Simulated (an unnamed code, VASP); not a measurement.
# Al11O16 (start site: Al_i (8-fold void)) in two plane-wave programs, part 2 of 2

One calculation is typed for both programs; each brings its own data sets. How far apart do they land? The cell is taken from a series of runs on this material, whose earlier steps may have relaxed, scaled, displaced or heated it; both programs get it as it stands.

VASP 6.6.1 and the unnamed code.

So far. Step 3 (VASP: single point, PBEsol, pair 1): The run ends at a pressure of 11.53 GPa, with forces up to 0.25 eV/Å.

## Step 5: unnamed code: single point, PBEsol, pair 2

Level of this step: the unnamed code beside VASP: Kohn-Sham DFT, plane waves, PBEsol (unnamed code).

A single point takes one fixed geometry, so differences don't come from the geometry; what else differs is listed under the comparison.

The cell is taken from a series of runs on this material, whose earlier steps may have relaxed, scaled, displaced or heated it; both programs get it as it stands.

input.yaml

```yaml
crystal:
  checkpoint: "../qp3.relax.run"
  host: checkpoint
basis:
  ecutwfc: 420
  xc_grid: 2
hamiltonian:
  xc: pbesol
kpoints:
  mp_grid: { grid: [2, 2, 2], shift: [0.5, 0.5, 0.5] }
scf:
  occupations: { method: fermi_dirac, width: 0.01 }
  max_iter: 60
output:
  forces: true
  eigenvalues: true
  charged_corrections: { defect_position: [0.494839, 0.495925, 0.009237] }
checkpoint:
  read: "../qp3.relax.run"
  write: "../qp3.point_neutral.run"
  compress: false
  write_wavefunctions: false
  write_every: 100000
magnetization:
  spin_polarized: true
  initial_magnetization: 1
  spin_locking: { lock_magnetization: hard }
```

The run is started by

```sh
$ dft run input.yaml --threads 8 --pin off --max-ram 22609MiB --backend cpu --events-out ev --progress --plain --runs-dir out
```

Numbers of over 12 decimals in the logs are rounded to 6 here.

What it wrote:

```text
[...]
Crystal: 81 atoms, lattice volume = 684.980 Å³
Basis set: ecut = 420 eV, 13367 PW (Γ), exchange–correlation on 144×144×144 points (8 copies of the dense FFT grid, shifted against one another)
Bands: 275, of which v1, the nominal top of the filled ones, is band 194 counted from 1 (193 counted from 0)
Symmetry: 1 space group operations
[...]
k-points: 4 of 8 (time reversal used)
[...]
Starting moments: Σ|m| = 1 μB on 81 of 81 sites
[...]
SCF iter   9: F=—  HF=-44341.696926 eV  |F-HF|=—  |Δ(HF+E_count)|=   7.50e-7  Δρ=4.39e-6 (↑4.30e-6 ↓4.39e-6)  dr2=3.81e-7  dr2_m=8.95e-10  M=1.000 μB ∫|m|=1.005 μB  β_m=0.74  ethr=1.68e-9  ⟨swp⟩=2.4  Hψ=2943  notcnv=0  defer=598
[...]
k-point 1 ↑: bands = [... 190 lower, 7.6116, 7.6324, 14.7840, 15.2844, 15.7045, 16.1448, 16.2144, 16.5256, ... 77 higher]
  k-point 2 ↑: bands = [... 190 lower, 7.6116, 7.6324, 14.7840, 15.2844, 15.7045, 16.1449, 16.2144, 16.5255, ... 77 higher]
  k-point 3 ↓: bands = [... 190 lower, 7.6281, 7.6471, 14.8280, 15.3332, 15.7501, 16.1959, 16.2548, 16.5836, ... 77 higher]
```

The job ended after 77 s (8 threads of Arm Neoverse V2, shared host; peak memory 6.5 GiB).

## Step 6: VASP: single point, PBEsol, pair 2

The same cell, functional, mesh and smearing now go to VASP, with its own data sets.

INCAR

```
SYSTEM = Al11O16
PREC = Accurate
ENCUT = 520
EDIFF = 1E-06
NELM = 200
ISMEAR = -1
SIGMA = 0.01
LREAL = Auto
ALGO = Normal
GGA = PS
NBANDS = 256
ISPIN = 2
MAGMOM = 0 0 0 0 0 0 0 0.01 0 0 0 0 0 0 0 0 0 0 0 0 0 0 0 0 0.01 0 0 0 0 0 0 0 0 0.01 0.01 0.01 0.01 0.01 0.01 0.01 0.01 0.01 0.01 0.01 0.01 0.01 0.01 0.01 0.01 0.01 0.01 0.01 0.01 0.01 0.01 0.01 0.01 0.01 0.01 0.01 0.01 0.01 0.01 0.01 0.01 0.01 0.01 0.01 0.01 0.01 0.01 0.01 0.01 0.01 0.01 0.01 0.01 0.01 0.01 0.01 0.01
LORBIT = 11
LWAVE = .FALSE.
LCHARG = .FALSE.
ISIF = 2
ISYM = 0
NUPDOWN = 1
LASPH = .TRUE.
GGA_COMPAT = .FALSE.
KPAR = 4
```

POSCAR

```
Al11O16
1.0
    4.7738674274      2.7561936443      8.6765380597
   -4.7738674274      2.7561936443      8.6765380597
    0.0000000000     -5.5123872885      8.6765380597
Al O
33 48
Direct
    0.3180156796      0.3180832421      0.3324129464
    0.4240525624      0.4269377062      0.4285427431
    0.0723134909      0.0732214756      0.0745919822
    0.1741134971      0.1735413975      0.1774398955
    0.3160302882      0.3163343704      0.8162816769
    0.4105271204      0.4107304764      0.9107136438
    0.0726614292      0.0729793449      0.5729229500
    0.1757499801      0.1761352529      0.6760073703
    0.3220116256      0.8253494662      0.3261990128
    0.4247991357      0.9271764442      0.4265484883
    0.0709729419      0.5754236628      0.0727347001
    0.1669838383      0.6814880811      0.1816762713
    0.3177593423      0.8325205661      0.8182360799
    0.4266513718      0.9285439241      0.9243288024
    0.0728744880      0.5746931211      0.5725692388
    0.1732386737      0.6774865422      0.6743762801
    0.8259478984      0.3223256372      0.3253199852
    0.9263052878      0.4251461776      0.4270855048
    0.5725089603      0.0712064493      0.0753747833
    0.6814151265      0.1673083588      0.1814147357
    0.8321582996      0.3183326647      0.8180039019
    0.9282260064      0.4243957937      0.9269112256
    0.5743710640      0.0725955769      0.5731450815
    0.6771817059      0.1744112872      0.6734703987
    0.8234049733      0.8237328495      0.3236556944
    0.9265277948      0.9268391507      0.4267534910
    0.5886881378      0.5889683327      0.0890212179
    0.6831508313      0.6834649917      0.1833964654
    0.8250601413      0.8262597126      0.8222635156
    0.9268732087      0.9266097269      0.9250622630
    0.5751265880      0.5728319303      0.5711703565
    0.6811870869      0.6817236013      0.6672289623
    0.4995604223      0.4999583279      0.9998135001
    0.2224890237      0.0277687844      0.3743512338
    0.4736209637      0.1281275334      0.2747405095
    0.0328130190      0.3741611350      0.2210486953
    0.3756926794      0.2134258610      0.0244967935
    0.1221204784      0.2778614143      0.4746569071
    0.2956625438      0.4644741272      0.1152655271
    0.2233054352      0.0237407057      0.8764243578
    0.4721912675      0.1236825199      0.7729668196
    0.0233848333      0.3765336225      0.7235582822
    0.3761971607      0.2236224434      0.5236640628
    0.1233805451      0.2730177807      0.9724310930
    0.2726947873      0.4724864382      0.6236443075
    0.2246795640      0.5258707721      0.3716045001
    0.4749245850      0.6237665819      0.2863354107
    0.0247779921      0.8773752930      0.2218942187
    0.3841224305      0.7038386722      0.0353011729
    0.1250781129      0.7769943000      0.4719879823
    0.2783874948      0.9666906925      0.1255872688
    0.2131704535      0.5245516891      0.8759212472
    0.4641310107      0.6153667878      0.7959035296
    0.0274613266      0.8744128298      0.7227372451
    0.3738555680      0.7211038780      0.5330434343
    0.1278290365      0.7748228205      0.9738700754
    0.2775078470      0.9747337832      0.6223749632
    0.7216458007      0.0250756295      0.3773005685
    0.9717208402      0.1253978772      0.2769392537
    0.5350034557      0.3844710798      0.2037201020
    0.8713459069      0.2249972862      0.0257954119
    0.6253482391      0.2786709296      0.4666171620
    0.7860575657      0.4752180969      0.1237488097
    0.7207968188      0.0331210265      0.8740902980
    0.9744058403      0.1224561823      0.7777686184
    0.5242745496      0.3760031081      0.7133450705
    0.8741075786      0.2227970492      0.5277115604
    0.6149979280      0.2960315761      0.9643750419
    0.7744890516      0.4739563389      0.6280574805
    0.7264760975      0.5272944262      0.3760533935
    0.9757615209      0.6233192852      0.2761106326
    0.5269877753      0.8760961877      0.2267280901
    0.8758020841      0.7267839545      0.0272553865
    0.6229917378      0.7761821901      0.4760017948
    0.7758590251      0.9760906734      0.1232173834
    0.7034847558      0.5353567353      0.8844015897
    0.9663767983      0.6256537203      0.7786387185
    0.5255250393      0.8716630660      0.7249329185
    0.8770530766      0.7219801928      0.5250103938
    0.6234873953      0.7863322470      0.9751967119
    0.7766867194      0.9720086052      0.6253454697
```

KPOINTS

```
Points of the shifted mesh
8
Reciprocal
 0.2500000000  0.2500000000  0.2500000000 1
 0.2500000000  0.2500000000  0.7500000000 1
 0.2500000000  0.7500000000  0.2500000000 1
 0.2500000000  0.7500000000  0.7500000000 1
 0.7500000000  0.2500000000  0.2500000000 1
 0.7500000000  0.2500000000  0.7500000000 1
 0.7500000000  0.7500000000  0.2500000000 1
 0.7500000000  0.7500000000  0.7500000000 1
```

Potentials, in the order of the species: Al and O (PBE family, release 64).

The run is started by

```sh
$ mpirun -np 8 vasp_std
```

What it wrote:

```text
[banner, memory and clock lines left out]
running    8 mpi-ranks, on    1 nodes
[...]
[... a notice as in an earlier step ...]

 [... a notice as in an earlier step ...]

 LDA part: xc-table for (Slater+PW92), standard interpolation
 POSCAR, INCAR and KPOINTS ok, starting setup
[...]
entering main loop
       N       E                     dE             d eps       ncg     rms          rms(c)
DAV:   2    -0.534080342287E+03   -0.25541E+04   -0.24897E+04  9712   0.317E+02
DAV:   3    -0.676731107216E+03   -0.14265E+03   -0.14135E+03 10112   0.768E+01
DAV:   4    -0.678669522745E+03   -0.19384E+01   -0.19245E+01  9864   0.899E+00
DAV:   5    -0.678701263426E+03   -0.31741E-01   -0.31649E-01  9712   0.107E+00    0.471E+01
[...]
DAV:  13    -0.619703350682E+03    0.38485E-05   -0.33267E-04 10296   0.506E-02    0.255E-02
DAV:  14    -0.619703347384E+03    0.32980E-05   -0.89976E-05  9560   0.209E-02    0.800E-03
DAV:  15    -0.619703346650E+03    0.73398E-06   -0.47952E-06  7312   0.488E-03
   1 F= -.61970335E+03 E0= -.61970335E+03  d E =-.183725E-08  mag=     1.0001
```

Hardware: 8 MPI ranks of AMD EPYC 7R43 (Zen 3), shared host.

From OUTCAR (step 6):

```text
  FREE ENERGIE OF THE ION-ELECTRON SYSTEM (eV)
  ---------------------------------------------------
  free  energy   TOTEN  =      -619.7033466498 eV

  energy  without entropy=     -619.7033466480  energy(sigma->0) =     -619.70334665

 magnetization (x)
# of ion       s       p       d       tot
------------------------------------------
    1        0.007   0.002   0.000   0.009
    2        0.005   0.001   0.000   0.006
    3        0.005   0.001   0.000   0.006
    4        0.004   0.001   0.000   0.005
    5        0.005   0.002   0.000   0.006
    6        0.005   0.002   0.000   0.008
    7        0.005   0.001   0.000   0.006
    8        0.009   0.002   0.000   0.011
    9        0.004   0.001   0.000   0.005
   10        0.005   0.001   0.000   0.006
   11        0.005   0.001   0.000   0.006
   12        0.007   0.002   0.000   0.009
   13        0.007   0.002   0.000   0.009
[...]
--------------------------------------------------
tot          0.398   0.171   0.000   0.569
```

The run ends at a pressure of 11.59 GPa, with forces up to 0.31 eV/Å.

## Step 7: Side by side

Both answers:

```csv
quantity,unnamed code,VASP,difference
"total moment, fixed by the input (μB)",1.00,1.00,0.00
```

Forces on 10 of the 81 atoms, those with the largest forces and the largest differences (eV/Å; atoms numbered as in POSCAR):

```csv
atom,"unnamed code x, y, z","VASP x, y, z"
Al6,"-0.003, 0.002, 0.161","-0.002, 0.002, 0.199"
Al27,"-0.001, 0.005, -0.159","0.000, 0.005, -0.194"
O39,"-0.142, -0.198, -0.139","-0.159, -0.214, -0.151"
O47,"-0.073, -0.057, 0.208","-0.086, -0.072, 0.228"
O49,"-0.242, 0.025, 0.138","-0.263, 0.031, 0.150"
O53,"-0.099, 0.222, -0.138","-0.105, 0.244, -0.149"
O56,"-0.197, -0.044, -0.184","-0.195, -0.054, -0.191"
O60,"0.102, -0.225, 0.141","0.109, -0.247, 0.154"
O68,"0.245, -0.024, -0.139","0.267, -0.032, -0.150"
O76,"0.143, 0.199, 0.139","0.159, 0.215, 0.150"
```

The forces differ by 8.7 meV/Å r.m.s., which is 7.3 % of the r.m.s. force of 0.118 eV/Å (both taken over all components).

## Step 8: Summary of results

```json
{
  "r.m.s. force difference (single point, PBEsol, pair 1)": "8.7 meV/Å",
  "r.m.s. force difference (single point, PBEsol, pair 2)": "8.7 meV/Å"
}
```

In words: The r.m.s. force difference is 8.7 meV/Å (single point, PBEsol, pair 1), within the 12 meV/Å picked in this series as the mark of a large difference. Such differences can come from data sets, numerical settings and the points named under the comparisons, not from the functional's error against experiment.

[Lines on the potential files, build, host, timing and source positions are cut from VASP's logs without a mark.]

[Logs are printed without paths, hosts, clocks, repeated set-up lines and the standing remarks that a program may print on its own settings, such as how far it seeks lower states.]

[Hosts, paths, dates, database ids (printed as entryN), source tags and the programs' standing remarks are cut or masked in the printed files.]

[VASP runs that did not converge can be left out without a line of their own.]
